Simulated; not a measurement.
## Ideal shear of a crystal plane in Al$_{3}$GaN$_{4}$

These are results of DFT r2SCAN, scalar-relativistic, plane waves, PAW, not measurements. Settings: plane waves to 500 eV, k-mesh 5×5×3 (Γ-centred), Gaussian smearing 0.05 eV. No spin polarisation. Energies are free energies at this smearing, counted from the undisturbed cell; pressure is positive in compression.

The undisturbed cell (relaxed at this level; it needn't be the usual structure):

```
Al Ga N
1.0
     0.00000   -4.40124    0.00000
     0.00000    0.00000   -4.40124
     8.80247    0.00000    0.00000
Al Ga N
6 2 8
Direct
  0.50000 0.00000 0.93890
  0.50000 0.00000 0.43890
  0.00000 0.50000 0.93890
  0.00000 0.50000 0.43890
  0.50000 0.50000 0.18890
  0.50000 0.50000 0.68890
  0.00000 0.00000 0.18890
  0.00000 0.00000 0.68890
  0.25554 0.74446 0.06113
  0.25554 0.74446 0.56113
  0.74446 0.25554 0.06113
  0.74446 0.25554 0.56113
  0.25554 0.25554 0.81667
  0.25554 0.25554 0.31667
  0.74446 0.74446 0.81667
  0.74446 0.74446 0.31667
```

The cut lies on the cell's a–b face, a (1 0 0) plane (indices in the standard cell, whose axes needn't be the Cartesian ones shown) of area 19.37 Å², between layers 1.08 Å apart. Vector c is tilted by f times 1·a + 0·b (length 4.401 Å) with the atoms' Cartesian places fixed: one unrelaxed fault a cell. The traction is dγ/du, the slope of γ against the slip u in Å. Some rows repeat others by symmetry and weren't run.

```csv
f,γ (mJ/m²),traction (GPa)
0.0000,0,0.0
0.1000,1505,64.4
0.2000,4891,77.0
0.3000,7410,34.6
0.4000,8270,10.3
0.5000,8497,0.0
0.6000,8270,-10.3
0.7000,7410,-34.6
0.8000,4891,-77.0
0.9000,1505,-64.4
```

Read off the first barrier and the stress needed to climb it, and compare with Frenkel's sinusoid.

The first sampled maximum lies at f = 0.500, a slip of 2.20 Å, with γ ≈ 8497 mJ/m², which stands in for the unstable fault energy γ_us, and the steepest sampled slope before it is 77.0 GPa. A sinusoid γ = γ_us sin²(πu/λ) with its maximum there has λ = 4.40 Å and a largest slope πγ_us/λ = 60.6 GPa (1 mJ/m² per Å = 0.01 GPa).

Is there a metastable fault on this line?

Apart from points where γ returns to about zero, no local minimum shows among the samples, so at this sampling the line offers no fault for a dislocation to split on; a fault can still lie off the line.

The cut is rigid; relaxing the faces lowers these energies and usually the stresses.

The gap closes along the scan, which can put kinks into the curve.

Cost: 6 runs of about 9.3 core-minutes in all, on Arm Neoverse V2 (shared hosts).